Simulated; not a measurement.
Runs of the program on Mo2C. The structure is trigonal, space group P-3m1 (No. 164). The conventional cell has a = 3.056 Å, b = 3.056 Å, c = 4.639 Å, α = 90.00°, β = 90.00°, γ = 120.00°. Mo (site symmetry 3m) is surrounded by 3 C at 2.11 Å. C (site symmetry -3m) is surrounded by 6 Mo at 2.11 Å. The cell comes from a database or a generator and needn't be the stable form of this composition.

```csv
task,level,potentials or basis,k mesh,cutoff (eV),smearing,basis error allowed,mesh quality,gap on the mesh (eV),pressure (GPa),V0 of scaled cells (Å³/atom),B0 (GPa),largest force (eV/Å)
band structure,LDA,"all-electron LAPW, scalar-relativistic",10 × 10 × 6,303,fermi-dirac 0.05 eV,0.002 eV/atom,not flagged,-,-10.5,-,-,0.23
band structure,PBEsol,"all-electron LAPW, inner shells corrected to Dirac's equation",10 × 10 × 6,303,fermi-dirac 0.05 eV,0.002 eV/atom,not flagged,-,-5.8,-,-,0.12
equation of state,r2SCAN,"all-electron LAPW, scalar-relativistic",10 × 10 × 6,-,fermi-dirac 0.05 eV,0.002 eV/atom,not flagged,-,-,12.49,311,-
density of states,PBEsol,all-electron PAW datasets made for the crystal,10 × 10 × 6,360,fermi-dirac 0.05 eV,-,not flagged,none,-5.8,-,-,0.12
single point,PBEsol,"all-electron LAPW, scalar-relativistic",10 × 10 × 6,328,fermi-dirac 0.05 eV,0.001 eV/atom,not flagged,none,-5.8,-,-,0.12
band structure,PBEsol,"all-electron LAPW, scalar-relativistic",10 × 10 × 6,303,fermi-dirac 0.05 eV,0.002 eV/atom,not flagged,-,-5.8,-,-,0.12
single point,PBEsol,"all-electron LAPW, scalar-relativistic",6 × 6 × 4,303,fermi-dirac 0.03 eV,0.002 eV/atom,coarse,none,-6.0,-,-,0.23
band structure,r2SCAN,"all-electron LAPW, scalar-relativistic",10 × 10 × 6,303,fermi-dirac 0.05 eV,0.002 eV/atom,not flagged,-,-0.3,-,-,(a)
band structure,PBEsol,"all-electron LAPW, non-relativistic",10 × 10 × 6,304,fermi-dirac 0.05 eV,0.002 eV/atom,not flagged,-,-1.6,-,-,(c)
equation of state,LDA,"all-electron LAPW, scalar-relativistic",10 × 10 × 6,-,fermi-dirac 0.05 eV,0.002 eV/atom,not flagged,-,-,12.09,333,-
equation of state,PBEsol,"all-electron LAPW, scalar-relativistic",10 × 10 × 6,-,fermi-dirac 0.05 eV,0.001 eV/atom,not flagged,-,-,12.27,(b),-
phonons,PBEsol,"all-electron LAPW, scalar-relativistic",10 × 10 × 6,321,fermi-dirac 0.05 eV,0.002 eV/atom,not flagged,none,-,-,-,0.12
```

Alike in all rows: no spin polarisation; cell as given.

Task: Fill in the values left out.

Result: (a) 0.05; (b) 320; (c) 0.11.

Caveats: some runs use coarse meshes; the cell was scaled at fixed shape and fractional positions, which overstates the stiffness of a crystal with free parameters, most of all of layers and chains (some runs); the program warned that the printed levels may be off, so bands, gaps and densities of states are rough (some runs); the k mesh is thin for a metal, which can move the energy by tens of meV per atom (some runs); relativity is left out, which matters for the heavier elements (some runs); a metal's response needs a denser mesh (some runs); the program listed the state as in doubt (some runs).

A k mesh can miss the band edges, and the runs leave out spin-orbit coupling on Mo.

A gap of «none» marks a metal or a gap under the smearing width.

Not every run made on this cell is shown here.

Timing: 12 timed runs behind this took 6.2 s to 3.6 min of wall time each (median 40 s), on 2 threads of various AMD EPYC and Arm Neoverse processors. Of these: PBEsol single point (2 runs, 3 atoms), 6.2 to 24 s each; LDA band structure (3 atoms), 18 s; PBEsol band structure (3 runs, 3 atoms), 18 to 58 s each; LDA equation of state (3 atoms), 1.7 min; PBEsol equation of state (3 atoms), 2.7 min; PBEsol phonon run, 3.6 min. Launch command of the longest: `dft run input.yaml --threads 2 --pin off --max-ram 8192MiB --backend cpu --events-out ev --progress --plain --runs-dir out`. Each time covers all that its run computed. The hosts were shared with other jobs. The program was a development build.
